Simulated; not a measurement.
Crystal: SrB6.

```
Sr B
1.0
     4.19000    0.00000    0.00000
     0.00000    4.19000    0.00000
     0.00000    0.00000    4.19000
Sr B
1 6
Direct
  0.00000 0.00000 0.00000
  0.50000 0.79300 0.50000
  0.50000 0.20700 0.50000
  0.79300 0.50000 0.50000
  0.20700 0.50000 0.50000
  0.50000 0.50000 0.79300
  0.50000 0.50000 0.20700
```

Program: an electronic-structure code. Alike in all runs: task band structure; potentials or basis built-in PAW; no spin polarisation; cell as given.

Problem. Order these runs on this cell by their band gap on the k mesh, lowest first.
A. level r2SCAN; k mesh 6 × 6 × 6; cutoff (eV) 500; smearing fixed; level r2scan; run kind scf
B. level PBE0; k mesh 4 × 4 × 4; cutoff (eV) 420; smearing fixed; level pbe0; run kind scf
C. level PBEsol; k mesh 6 × 6 × 6; cutoff (eV) 420; smearing fixed; level pbesol; run kind scf
D. level HSE06; k mesh 4 × 4 × 4; cutoff (eV) 420; smearing fermi-dirac 0.05 eV; points for each segment of the path 4

Solution. C (0.08 eV), A (0.27 eV), D (0.69 eV), B (1.36 eV).

A k mesh can miss the band edges.

Not every run made on this cell is shown here.

Timing: 4 timed runs behind this (inputs of 7 atoms) took 1.4 to 43 s of wall time each, on 2 threads of AMD EPYC 7R13 (Zen 3), plus one NVIDIA H100 GPU for 2 of the runs. The hosts were shared, so the times are rough. The program was a development build.
